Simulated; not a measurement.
# Gradients in Na2CS3 at several cell volumes

Reference cell: a computed structure from the Materials Project (it need not be an observed phase), its atoms then relaxed with r2SCAN in this cell.

Space group C2/c (No. 15); a = 10.1643, b = 6.3951, c = 8.6287 Å, β = 107.22°.

| site | Wyckoff | site symmetry | x | y | z |
| --- | --- | --- | --- | --- | --- |
| Na | 8f | 1 | 0.6285 | 0.2046 | 0.6079 |
| C | 4e | 2 | 0.5000 | 0.5950 | 0.7500 |
| S7 | 4e | 2 | 0.5000 | 0.8645 | 0.7500 |
| S9 | 8f | 1 | 0.8692 | 0.9586 | 0.6157 |

One atom of each set is listed; the run and its k-mesh use a cell of 12 atoms with edges of 6.00, 6.00, 8.63 Å.

Method: Kohn–Sham DFT, r2SCAN, plane waves and PAW, scalar-relativistic, 500 eV cutoff, Γ-centred 5×5×4 k-points, Fermi–Dirac smearing 0.02 eV.

The cell is scaled uniformly, and the ions relax again at each size.

| V/V₀ | Na V_zz (η) | C V_zz (η) | S7 V_zz (η) | S9 V_zz (η) |
| --- | --- | --- | --- | --- |
| 0.96 | 0.48 (0.83) | 3.38 (0.08) | 18.91 (0.83) | 18.70 (0.81) |
| 0.97 | 0.48 (0.82) | 3.38 (0.08) | 18.92 (0.83) | 18.71 (0.81) |
| 1.00 | 0.47 (0.73) | 3.38 (0.08) | 18.95 (0.83) | 18.72 (0.81) |
| 1.02 | ? | ? | ? | ? |

**Question.** Fill in the row for V/V₀ = 1.02 (V_zz in 10²¹ V/m²).

**Answer.** Na: 0.46 (0.74), C: 3.39 (0.08), S7: 18.97 (0.84), S9: 18.72 (0.80). Worked for S7: a power law through the other 3 rows, |V_zz| = 18.95 × (V/V₀)^0.06, gives 18.98 at V/V₀ = 1.02, against 18.97 from the run (+0.1 %). Logarithmic slopes d ln|V_zz|/d ln V over the series, for the sites that change steadily: Na -0.7, C 0.0, S7 0.1. Point charges on a uniformly scaled lattice would give −1; atoms that shift within the cell as it changes, and charge that moves in the bonds, make the difference.

Cost: 4 timed runs behind this (inputs of 12 atoms) took 55 to 62 s of wall time each, on 4 threads of Arm Neoverse V1. Launch command: `dft run input.yaml --threads 4 --pin off --max-ram 8192MiB --backend cpu --events-out ev --progress --plain --runs-dir out`. The hosts were shared, so the times are rough. The program was a development build.
